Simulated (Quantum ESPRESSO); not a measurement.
# Mo2C (P-3m1) in Quantum ESPRESSO: equation of state, part 2 of 2

Quantum ESPRESSO 7.5. Earlier steps stand in the parts before.

## Step 8: Single point, PBEsol, 13.26 Å³/atom

pw.in reads:

```
&CONTROL
  calculation = 'scf'
  prefix = 'pwscf'
  outdir = './tmp'
  pseudo_dir = './pseudo'
  tstress = .true.
  disk_io = 'nowf'
/
&SYSTEM
  ibrav = 0
  nat = 3
  ntyp = 2
  ecutwfc = 45
  ecutrho = 360
  nbnd = 24
  occupations = 'smearing'
  smearing = 'fd'
  degauss = 0.00367493
/
&ELECTRONS
  conv_thr = 6d-10
  electron_maxstep = 120
  mixing_beta = 0.5
/
ATOMIC_SPECIES
Mo    95.9500 mo_pbesol_v1.uspp.F.UPF
C     12.0110 c_pbesol_v1.2.uspp.F.UPF
CELL_PARAMETERS angstrom
   3.1159874617    0.0000000000    0.0000000000
  -1.5579937309    2.6985242997    0.0000000000
   0.0000000000    0.0000000000    4.7299398869
ATOMIC_POSITIONS crystal
Mo     0.6666666667    0.3333333333    0.7502315700
Mo     0.3333333333    0.6666666667    0.2497684300
C      0.0000000000    0.0000000000    0.5000000000
K_POINTS automatic
10 10 6 0 0 0
```

Potentials or basis: GBRV 1.5 PBEsol.

Run with:

```bash
$ OMP_NUM_THREADS=1 mpirun -n 2 pw.x -nk 2 -in pw.in > pw.out
```

pw.out:

```text
This program is part of the open-source Quantum ESPRESSO suite
     for quantum simulation of materials; please cite
[... 13 lines left out ...]
     --------------------
     sticks:   dense  smooth     PW     G-vecs:    dense   smooth      PW
     Sum         859     433    127                30923    10983    1851

     Using Slab Decomposition

     bravais-lattice index     =            0
     lattice parameter (alat)  =       5.8884  a.u.
     unit-cell volume          =     268.3949 (a.u.)^3
     number of atoms/cell      =            3
     number of atomic types    =            2
     number of electrons       =        32.00
     number of Kohn-Sham states=           24
     kinetic-energy cutoff     =      45.0000  Ry
     charge density cutoff     =     360.0000  Ry
     scf convergence threshold =      6.0E-10
     mixing beta               =       0.5000
     number of iterations used =            8  plain     mixing
     Exchange-correlation= SLA  PW   PSX  PSC
                           (   1   4  10   8   0   0   0)

     celldm(1)=   5.888363  celldm(2)=   0.000000  celldm(3)=   0.000000
     celldm(4)=   0.000000  celldm(5)=   0.000000  celldm(6)=   0.000000

     crystal axes: (cart. coord. in units of alat)
               a(1) = (   1.000000   0.000000   0.000000 )
               a(2) = (  -0.500000   0.866025   0.000000 )
               a(3) = (   0.000000   0.000000   1.517959 )

     reciprocal axes: (cart. coord. in units 2 pi/alat)
               b(1) = (  1.000000  0.577350 -0.000000 )
               b(2) = (  0.000000  1.154701  0.000000 )
               b(3) = (  0.000000 -0.000000  0.658780 )

     PseudoPot. # 1 for Mo read from file:
     mo_pbesol_v1.uspp.F.UPF
     Pseudo is Ultrasoft + core correction, Zval = 14.0
     Generated by new atomic code, or converted to UPF format
     Using radial grid of  889 points,  6 beta functions with:
                l(1) =   0
                l(2) =   0
                l(3) =   1
                l(4) =   1
                l(5) =   2
                l(6) =   2
     Q(r) pseudized with  6 coefficients,  rinner =    1.000   1.000   1.000
                                                       1.000   1.000

     PseudoPot. # 2 for C  read from file:
     c_pbesol_v1.2.uspp.F.UPF
     Pseudo is Ultrasoft + core correction, Zval =  4.0
     Generated by new atomic code, or converted to UPF format
     Using radial grid of  721 points,  4 beta functions with:
                l(1) =   0
                l(2) =   0
                l(3) =   1
                l(4) =   1
     Q(r) pseudized with  8 coefficients,  rinner =    1.100   1.100   1.100

     atomic species   valence    mass     pseudopotential
     Mo               14.00    95.95000     Mo( 1.00)
     C                 4.00    12.01100     C ( 1.00)

     12 Sym. Ops., with inversion, found

   Cartesian axes

     site n.     atom                  positions (alat units)
         1        Mo     tau(   1) = (   0.5000000   0.2886751   1.1388204  )
         2        Mo     tau(   2) = (  -0.0000000   0.5773503   0.3791381  )
         3        C      tau(   3) = (   0.0000000   0.0000000   0.7589793  )

     number of k points=    72  Fermi-Dirac smearing, width (Ry)=  0.0037
                       cart. coord. in units 2pi/alat
        k(    1) = (   0.0000000   0.0000000   0.0000000), wk =   0.0033333
        k(    2) = (   0.0000000   0.0000000   0.1097966), wk =   0.0066667
        k(    3) = (   0.0000000   0.0000000   0.2195932), wk =   0.0066667
        k(    4) = (   0.0000000   0.0000000  -0.3293898), wk =   0.0033333
        k(    5) = (   0.0000000   0.1154701   0.0000000), wk =   0.0200000
        k(    6) = (   0.0000000   0.1154701   0.1097966), wk =   0.0200000
[... 64 lines left out ...]
        k(   71) = (  -0.2000000   0.4618802  -0.1097966), wk =   0.0400000
        k(   72) = (  -0.2000000   0.4618802  -0.2195932), wk =   0.0400000

     Dense  grid:    30923 G-vectors     FFT dimensions: (  36,  36,  54)

     Smooth grid:    10983 G-vectors     FFT dimensions: (  25,  25,  40)

     Initial potential from superposition of free atoms

     starting charge      31.9980, renormalised to      32.0000
     Starting wfcs are   30 randomized atomic wfcs

     Self-consistent Calculation

     iteration #  1     ecut=    45.00 Ry     beta= 0.50
     Davidson diagonalization with overlap
     ethr =  1.00E-02,  avg # of iterations =  2.6

     total energy              =    -289.94441654 Ry
     estimated scf accuracy    <       0.52395435 Ry
[... 57 lines left out ...]
     iteration # 10     ecut=    45.00 Ry     beta= 0.50
     Davidson diagonalization with overlap
     ethr =  1.89E-12,  avg # of iterations =  2.2

     End of self-consistent calculation

          k = 0.0000 0.0000 0.0000 (  1387 PWs)   bands (ev):

   -42.8978 -42.7691 -17.3672 -16.7913 -16.7913 -16.6668 -16.6668 -16.5311
     5.8691  11.7775  13.9244  13.9244  16.1179  17.4413  17.4697  17.4697
    17.6427  17.6427  19.1363  19.1363  20.5806  25.0567  25.0567  26.0251
[... 129 lines left out ...]
   -42.7959 -42.7745 -17.3303 -17.2351 -16.8942 -16.8337 -16.7725 -16.7052
     6.9240  11.8280  13.5331  13.9610  14.9890  16.5541  17.2755  18.6426
    19.7465  19.9620  20.5316  21.0392  21.1770  24.1729  25.7861  26.6154

          k = 0.0000-0.5774-0.3294 (  1376 PWs)   bands (ev):

   -42.7868 -42.7837 -17.3235 -17.2951 -16.8505 -16.8170 -16.7528 -16.7303
     6.9055  11.8023  13.4835  14.0962  15.2558  16.8326  17.1674  18.2506
    19.2802  20.0011  20.4729  21.0170  21.0244  24.6810  25.6276  27.2613

          k = 0.1000 0.1732 0.0000 (  1375 PWs)   bands (ev):
[... 283 lines left out ...]
   -42.7960 -42.7745 -17.2596 -17.1758 -17.0037 -16.8887 -16.7745 -16.6750
     6.9705  12.4782  13.0960  13.7455  15.8610  16.0483  16.6166  17.8168
    19.3258  20.1165  20.8848  21.0801  22.2051  23.8545  26.3181  27.2508

     the Fermi energy is    18.6043 ev

!    total energy              =    -290.16830680 Ry
     estimated scf accuracy    <          3.8E-11 Ry
     smearing contrib. (-TS)   =      -0.00125838 Ry
     internal energy E=F+TS    =    -290.16704842 Ry

     The total energy is F=E-TS. E is the sum of the following terms:
     one-electron contribution =     -47.06565873 Ry
     hartree contribution      =      41.40725816 Ry
     xc contribution           =     -41.85605347 Ry
     ewald contribution        =    -242.65259439 Ry

     convergence has been achieved in  10 iterations

     Computing stress (Cartesian axis) and pressure

          total   stress  (Ry/bohr**3)                   (kbar)     P=     -216.09
  -0.00150090  -0.00000000   0.00000000         -220.79       -0.00        0.00
  -0.00000000  -0.00150090   0.00000000           -0.00     -220.79        0.00
   0.00000000   0.00000000  -0.00140500            0.00        0.00     -206.68

=------------------------------------------------------------------------------=
   JOB DONE.
=------------------------------------------------------------------------------=
```

Wall time 11 s (2 MPI ranks of Intel Xeon 6975P-C (Granite Rapids), shared host); peak memory 0.26 GiB.

Results:

```yaml
Free_energy: -3947.9409 eV
Pressure: -21.6 GPa
Band_gap_on_the_k_mesh: none (metal or under the smearing width)
```

## Step 9: Equation of state, PBEsol

Potentials or basis: GBRV 1.5 PBEsol.

No new run: the results of the series are fitted here.

Results:

| Quantity | Value |
| --- | --- |
| Equilibrium volume | 12.26 Å³/atom |
| Bulk modulus at fixed shape and positions | 320 GPa |
| Pressure derivative of the bulk modulus | 4.3 |

Energy against volume, from the lowest point:
```
volume (Å³/atom)  energy (meV/atom)
          11.757              21.97
          12.007               5.30
          12.257               0.00
          12.507               4.90
          12.757              18.96
          13.007              41.23
          13.257              70.88
```

Caveat: the cell was scaled at fixed shape and fractional positions, which overstates the stiffness of a crystal with free parameters, most of all of layers and chains.
